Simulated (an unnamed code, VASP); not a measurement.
Two plane-wave programs on GaN

Contents of INCAR:

```
PREC = Accurate ; ENCUT = 520
EDIFF = 1E-7 ; ISMEAR = 0
SIGMA = 0.05 ; LREAL = F
LASPH = T ; NELM = 100
ALGO = Normal ; ISIF = 2
LWAVE = F ; LCHARG = F
NBANDS = 26
```

The input KPOINTS:

```
Automatic mesh
0
Gamma
  12 12 6
```

Contents of POSCAR:

```
GaN
1.0
    3.1799996605      0.0000000000      0.0000000000
   -1.5899998303      2.7539604900      0.0000000000
    0.0000000000      0.0000000000      5.1660000000
Ga N
2 2
Direct
    0.2547169727      0.6666666667      0.0000000000
    0.5880503061      0.3333333333      0.5000000000
    0.3333333333      0.6666666667      0.3750000000
    0.6666666667      0.3333333333      0.8750000000
```

Input for the unnamed code:

```yaml
crystal:
  lattice:
    - [3.1799996605, 0.0, 0.0]
    - [-1.5899998303, 2.75396049, 0.0]
    - [0.0, 0.0, 5.166]
  atoms:
    - { symbol: Ga, position: [0.2547169727, 0.6666666667, 0.0] }
    - { symbol: Ga, position: [0.5880503061, 0.3333333333, 0.5] }
    - { symbol: "N", position: [0.3333333333, 0.6666666667, 0.375] }
    - { symbol: "N", position: [0.6666666667, 0.3333333333, 0.875] }
basis:
  ecutwfc: 420
kpoints:
  mp_grid: { grid: [12, 12, 6] }
hamiltonian:
  xc: lda
scf:
  occupations: { method: gaussian, width: 0.05 }
output:
  forces: true
  stress: true
  eigenvalues: true
```

Change from the starting cell: all Ga atoms moved -0.250 Å, as atom 1 along Cartesian [1 0 0].

Alike in both runs: task single point; functional LDA; k mesh 12 × 12 × 6; occupations gaussian, width 0.05 eV; no spin polarisation.

|  | VASP | unnamed code |
| --- | --- | --- |
| version | VASP 6.6.1 | unnamed code |
| potentials or method | VASP PAW LDA potentials, release 64 (Ga_d, N) | scalar-relativistic, plane waves, PAW |
| plane-wave cutoff (eV) | 520 | 420 |
| valence electrons in the cell | 36 | 36 |

```tsv
	VASP	unnamed code	unnamed code less VASP
gap on the k mesh at the Fermi level (eV)	1.73	1.72	-0.016
least direct gap on the mesh (eV)	1.73	1.72	-0.016
pressure (GPa)	3.3	2.2	-1.04
largest component of the traceless stress (GPa)	10.63	10.28	-0.354
rms of the force components (eV/Å)	2.205	2.175	-0.0302
```

Atom by atom the forces differ by 0.030 eV/Å (rms over components).

Caveats: forces of over 1 eV/Å show positions far from the minimum, so gaps and moduli don't describe the material at rest.

Cost of the runs:

|  | unnamed code | VASP |
| --- | --- | --- |
| wall time | 37 s | not given |
| run on | 1 thread | 1 core |
| processor | not recorded | Intel Xeon Platinum 8259CL (Skylake/Cascade Lake) |
| launch command | `dft run input.yaml --threads 1 --pin off --max-ram 1228MiB --backend cpu --events-out ev --progress --plain --runs-dir out` | `mpirun -np 1 vasp_std > vasp.out` |

Each time is that of a single run on a host shared with other jobs, which can slow it. A time includes anything else that the run computed. The unnamed code was a development build. These times show the scale of the cost.
